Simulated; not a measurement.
(100) slab cut from the bulk of SrCd₂Sb₂, 15 Å of vacuum:

```xyz
11
Lattice="4.7010 0.0000 0.0000 0.0000 7.7346 0.0000 0.0000 0.0000 23.1423" Properties=species:S:1:pos:R:3 pbc="T T T"
Sr    2.3505    0.0000    7.5000
Cd    0.0000    2.8480    8.8571
Sb    0.0000    5.8056    8.8571
Cd    2.3505    4.8866   10.2141
Sb    2.3505    1.9290   10.2141
Sr    0.0000    0.0000   11.5712
Cd    2.3505    2.8480   12.9282
Sb    2.3505    5.8056   12.9282
Cd    0.0000    4.8866   14.2853
Sb    0.0000    1.9290   14.2853
Sr    2.3505    0.0000   15.6423
```

Level of theory: DFT PBEsol, scalar-relativistic, plane waves, PAW. Plane waves to 420 eV, a k mesh through Γ of 8×5×1 on the computed 11-atom cell and Gaussian smearing (0.10 eV); no spin polarisation. The cell repeats along c with a dipole correction in the vacuum.

This base run converges in 10 iterations with a largest force of 0.698 eV/Å and a work function of 2.38 eV on the top face.

One setting at a time is then changed, some of them on purpose to poor values; changes count from the base run, energies are extrapolated to zero smearing, atoms stay where they are, a change of functional drops any dispersion correction, and risky runs are capped at 50 to 100 iterations. The slab isn't stoichiometric (Sr3Cd4Sb4).

(1) What happens with functional r2SCAN (500 eV)?

(2) What happens with field of 0.1 V/Å along c?

(3) What happens with the slab thinned to 6 atoms (same faces, atoms at the bulk's places)?

(4) What happens with mixing β = 0.9?

(5) What happens with occupations cold 0.2 eV?

Spin-orbit coupling is left out, which matters for the bands of heavy elements.

## Answers

(1) It converges in 12 iterations; Δφ top (eV) -0.02, largest force (eV/Å) 0.640, largest change of a force (eV/Å) 0.145.

(2) It converges in 14 iterations; ΔE (meV/atom) -1.2, largest force (eV/Å) 0.700, largest change of a force (eV/Å) 0.010.

(3) It converges in 9 iterations; Δφ top (eV) +0.03, largest force (eV/Å) 0.579.

(4) It converges in 10 iterations; ΔE (meV/atom) 0.0, Δφ top (eV) 0.00, largest force (eV/Å) 0.698, largest change of a force (eV/Å) 0.000.

(5) It converges in 10 iterations; ΔE (meV/atom) +0.4, Δφ top (eV) 0.00, largest force (eV/Å) 0.700, largest change of a force (eV/Å) 0.005.

Cost: 9 runs of about 18 core-minutes in all, on Intel Xeon Platinum 8488C (Sapphire Rapids) (shared hosts).